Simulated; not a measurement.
# ScCd: how the free axis answers a strain

ScCd, Pm-3m, a = 3.543 Å. The structure is a Materials Project entry; whether it is the stable form wasn't checked. The program: PBE, PAW, 420 eV, Γ-centred 12×12×12 mesh on 2 atoms, Gaussian smearing 0.10 eV; no spin polarisation. Series: uniaxial strain along a, with b, c and atoms relaxed; x is the strain in per cent. y is the change of c in per cent of 3.543 Å.

```
x (%) y (%)
 -3.0      ?
 -2.0   0.80
 -1.0   0.39
  0.0   0.00
  1.0  -0.41
  2.0  -0.81
  3.0  -1.22
```

Question: Fit y = c1 x + c2 x² to the other rows, say what c1 measures, and predict the missing y.

Answer: Least squares on the rows shown. y = −0.4019 x − 0.001648 x². So −c1 = 0.402 is Poisson's ratio for this pair of axes. At x = -3.0 the fit asked for gives 1.19 %. The run gave 1.20 %, so the fit is 0.01 % too low, within twice the rms miss on the fitted rows (0.006 %).

Wall-clock times with 2 atoms in the input, where recorded: PBE single point, 3.1 s; PBE cell relaxation (6 runs), 32 to 35 s each. They ran on one thread (processor not recorded). The times give a sense of scale, and aren't a controlled comparison. The program was a development build.
